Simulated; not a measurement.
Pa:

```
CELL_PARAMETERS angstrom
-1.96250 1.96250 1.61900
1.96250 -1.96250 1.61900
1.96250 1.96250 -1.61900
ATOMIC_POSITIONS crystal
Pa 0.00000 0.00000 0.00000
```

Base run:

* Program: an electronic-structure code
* Functional: PBE
* Potentials or basis: built-in PAW
* Cutoff: 420 eV (not typed: the program's choice for these potentials)
* k mesh: 11 × 11 × 11
* Occupations: fermi-dirac, width 0.05 eV
* Spin: no spin polarisation

Its results: band gap on the k mesh none (metal or under the smearing width); pressure -0.9 GPa.

Task: The run is repeated on the same cell with these changes: hubbard terms from none to Pa f U = 6 eV; hubbard projectors from none to ortho-atomic (the default). What comes out?

Result: Band gap on the k mesh none (metal or under the smearing width); pressure 17.2 GPa.

Caveats: spin-orbit coupling is left out, which moves the levels of the heavy elements; the magnetic or orbital state may not be the lowest (some runs); U without spin polarisation on a metal has little footing (some runs); the U is typed as a test and isn't derived for this compound (some runs).

Wall time of the runs: PBE single point, 1.3 s; PBE+U single point, 4.3 s. They ran on 2 threads of Arm Neoverse V2. Launch command: `dft run input.yaml --threads 2 --pin off --max-ram 5632MiB --backend cpu --events-out ev --progress --plain --runs-dir out`. This isn't a like-for-like benchmark. The hosts were shared, and the program was a development build.
